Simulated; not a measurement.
# Zn2InGaO5: ¹¹³In NMR of the central transition

Cell: a computed structure from the Materials Project (it need not be an observed phase), taken as it stands.

```cif
data_Zn2InGaO5
_symmetry_space_group_name_H-M 'P6_3/mmc'
_symmetry_Int_Tables_number 194
_cell_length_a 3.3461
_cell_length_b 3.3461
_cell_length_c 22.7455
_cell_angle_alpha 90.000
_cell_angle_beta 90.000
_cell_angle_gamma 120.000
loop_
_atom_site_label
_atom_site_type_symbol
_atom_site_symmetry_multiplicity
_atom_site_Wyckoff_symbol
_atom_site_fract_x
_atom_site_fract_y
_atom_site_fract_z
Zn Zn 4 f 0.3333 0.6667 0.6354
In In 2 a 0.0000 0.0000 0.5000
Ga Ga 2 b 0.0000 0.0000 0.7500
O9 O 4 f 0.3333 0.6667 0.5481
O10 O 4 e 0.0000 0.0000 0.6622
O11 O 2 d 0.3333 0.6667 0.7500
```

One atom of each set is listed.

Method: Kohn–Sham DFT, r2SCAN, plane waves and PAW (field gradients read without the response of the frozen cores, which leaves them typically 4 to 6 % off), scalar-relativistic, 500 eV cutoff, Γ-centred 7×7×1 k-points, Fermi–Dirac smearing 0.02 eV.

¹¹³In has I = 9/2 and Q = 761.0 mb (Pyykkö 2018); at 9.4 T its Larmor frequency is ν₀ = 88.0 MHz (from the bare nuclear moment; shielding lowers the observed one by a per cent or two). Only the quadrupole interaction is simulated: positions count from each site's isotropic chemical shift, and shift anisotropy, dipolar and J coupling are left out.

Simulated pattern of one In site (static powder, Gaussian broadening 70 kHz):

```tsv
offset (kHz)	height
-796.1	3
-763.3	22
-730.6	72
-697.9	100
-665.2	83
-632.5	63
-599.7	53
-567.0	47
-534.3	43
-501.6	40
-468.8	38
-436.1	36
-403.4	35
-370.7	34
-338.0	33
-305.2	32
-272.5	31
-239.8	31
-207.1	30
-174.3	30
-141.6	30
-108.9	30
-76.2	30
-43.4	29
-10.7	28
22.0	25
54.7	24
87.4	25
120.2	26
152.9	27
185.6	28
218.3	30
251.1	33
283.8	37
316.5	45
349.2	59
382.0	71
414.7	51
447.4	16
480.1	2
```

Question: Which |C_Q| and η does the pattern imply?

Answer: The pattern spans 1128 kHz before broadening and its centre of gravity is at -217 kHz, which fixes P_Q; the places of the horns and steps fix η. That gives P_Q = 117 MHz, |C_Q| = 117 MHz and η = 0.00. The sign of C_Q can't be read from the pattern.

An axis of threefold or higher order runs through In, so V_zz lies along it and η is zero.

At this cell the r2SCAN pressure is -7 GPa, so with r2SCAN the cell would shrink if it were relaxed. The entry's cell may itself be off. Without spin–orbit coupling (the program notes it for In) the gradients can shift by some per cent, and by up to a factor of two, as the program warns.

The run behind this (18 atoms in its input) took 19 s on one thread of Intel Xeon 6975P-C (Granite Rapids), with a peak memory of 1.1 GiB. Launch command: `dft run input.yaml --threads 1 --pin off --max-ram 3072MiB --backend cpu --events-out ev --progress --plain --runs-dir out`. The host was shared, so the time is rough. The program was a development build.
